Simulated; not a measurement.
Runs of the program on Ca. It takes space group Fm-3m (No. 225, cubic). Conventional cell: a = 5.588 Å, b = 5.588 Å, c = 5.588 Å, α = 90.00°, β = 90.00°, γ = 90.00°. Ca (site symmetry m-3m) has 12 Ca at 3.95 Å as nearest neighbours.

```csv
level,cutoff (eV),pressure (GPa)
PBEsol,79,-1.2
LDA,80,-2.1
PBE,79,(a)
r2SCAN,79,-0.2
```

Alike in all rows: task band structure; potentials or basis all-electron LAPW, scalar-relativistic; no spin polarisation; cell as given; k mesh 8 × 8 × 8; smearing fermi-dirac 0.05 eV; basis error allowed 0.001 eV/atom.

Problem. Estimate the missing entries.

Solution. (a) -0.6.

Run times: 4 timed runs behind this took 1.4 to 2.2 s of wall time each, on one thread of Intel Xeon Platinum 8488C (Sapphire Rapids). The hosts were shared with other jobs. The program was a development build.
